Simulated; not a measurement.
# ¹³⁹La NMR of the central transition in La₂Ce₂O₇

Cell: a Materials Project structure (computed, not necessarily an observed phase).

```cif
data_La2Ce2O7
_symmetry_space_group_name_H-M 'Fd-3m:1'
_symmetry_Int_Tables_number 227
_cell_length_a 11.1774
_cell_length_b 11.1774
_cell_length_c 11.1774
_cell_angle_alpha 90.000
_cell_angle_beta 90.000
_cell_angle_gamma 90.000
loop_
_atom_site_label
_atom_site_type_symbol
_atom_site_symmetry_multiplicity
_atom_site_Wyckoff_symbol
_atom_site_fract_x
_atom_site_fract_y
_atom_site_fract_z
La La 16 c 0.6250 0.3750 0.8750
Ce Ce 16 d 0.3750 0.1250 0.8750
O9 O 8 a 0.5000 0.5000 0.0000
O11 O 48 f 0.7806 0.5000 0.0000
```

One atom of each set is listed; the run and its k-mesh use a cell of 22 atoms with edges of 7.90, 7.90, 7.90 Å.

Level of theory: DFT, r2SCAN, plane waves and PAW, scalar-relativistic, 500 eV cutoff, Γ-centred 4×4×4 k-points, Fermi–Dirac smearing 0.02 eV.

¹³⁹La has I = 7/2 and Q = 206.0 mb (Pyykkö 2018); at 28.2 T its Larmor frequency is ν₀ = 170.9 MHz (from the bare nuclear moment; shielding lowers the observed one by a per cent or two). Only the quadrupole interaction is simulated: positions count from each site's isotropic chemical shift, and shift anisotropy, dipolar and J coupling are left out.

Q: Simulate the second-order pattern (static powder, Gaussian broadening 10 kHz) of site La (8 O at 2.42–2.63 Å).

A: The calculation gives C_Q = -60.3 MHz and η = 0.00, so ν_Q = 4.31 MHz and the centre of gravity lies at -318 ppm (-54.3 kHz).

offset (kHz), height and a bar:
```
   -199.6          0 
   -191.4          5 #
   -183.2         67 ####################
   -175.0        100 ##############################
   -166.8         65 ###################
   -158.6         51 ###############
   -150.4         43 #############
   -142.2         38 ############
   -134.0         36 ###########
   -125.8         33 ##########
   -117.6         31 #########
   -109.4         30 #########
   -101.2         29 #########
    -93.0         28 ########
    -84.8         27 ########
    -76.5         27 ########
    -68.3         26 ########
    -60.1         25 ########
    -51.9         25 ########
    -43.7         25 ########
    -35.5         25 #######
    -27.3         25 #######
    -19.1         24 #######
    -10.9         25 #######
     -2.7         23 #######
      5.5         20 ######
     13.7         20 ######
     21.9         20 ######
     30.1         21 ######
     38.3         22 #######
     46.5         24 #######
     54.8         25 #######
     63.0         27 ########
     71.2         31 #########
     79.4         35 ###########
     87.6         46 ##############
     95.8         71 #####################
    104.0         48 ##############
    112.2          3 #
    120.4          0
```

An axis of threefold or higher order runs through La, so V_zz lies along it and η is zero.

Without spin–orbit coupling (the program notes it for La) the gradients can shift by some per cent, and by up to a factor of two, as the program warns.

Hardware: 1 thread of Arm Neoverse V1 (aarch64; 8 cores open to the job, memory cap 2.5 GiB, no GPU), a shared host with a load of 0.8 a core. Wall time 3 min, CPU time 3 min, peak memory 1.6 GiB.
